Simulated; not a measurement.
Input and command of a plane-wave DFT calculation:

```yaml
crystal:
  lattice:
    - [5.0430440971, 0.0, 0.0]
    - [-2.5215220486, 4.3674043005, 0.0]
    - [0.0, 0.0, 6.30226521]
  atoms:
    - { symbol: Sc, position: [0.0, 0.0, 0.0], spin: 0.5 }
    - { symbol: Sc, position: [0.0, 0.0, 0.5], spin: 0.5 }
    - { symbol: Sc, position: [0.3333333333, 0.6666666667, 0.75], spin: 0.5 }
    - { symbol: Sc, position: [0.6666666667, 0.3333333333, 0.25], spin: 0.5 }
    - { symbol: In, position: [0.3333333333, 0.6666666667, 0.25] }
    - { symbol: In, position: [0.6666666667, 0.3333333333, 0.75] }
basis:
  ecutwfc: 420
kpoints:
  mp_grid: { grid: [12, 12, 6] }
hamiltonian:
  xc: pbe
scf:
  occupations: { method: gaussian, width: 0.1 }
  lower_state_search: "off"
output:
  forces: true
  stress: true
  eigenvalues: true
  populations: true
magnetization:
  spin_polarized: true
```

```bash
dft run input.yaml --threads 1 --pin off --max-ram 2560MiB --backend cpu --events-out ev --progress --plain --runs-dir out
```

Processor: Arm Neoverse V2, 1 thread, on a host shared with other jobs.

Task: Estimate time, memory and problem size.

Result: About 120 s on 1 thread of Arm Neoverse V2 (shared host), peak memory 0.84 GiB. It solves 44 bands at 76 k points (the mesh reduced by the symmetry that the task leaves, which can be less than the crystal's) with about 2715 plane waves, in 17 SCF iterations.
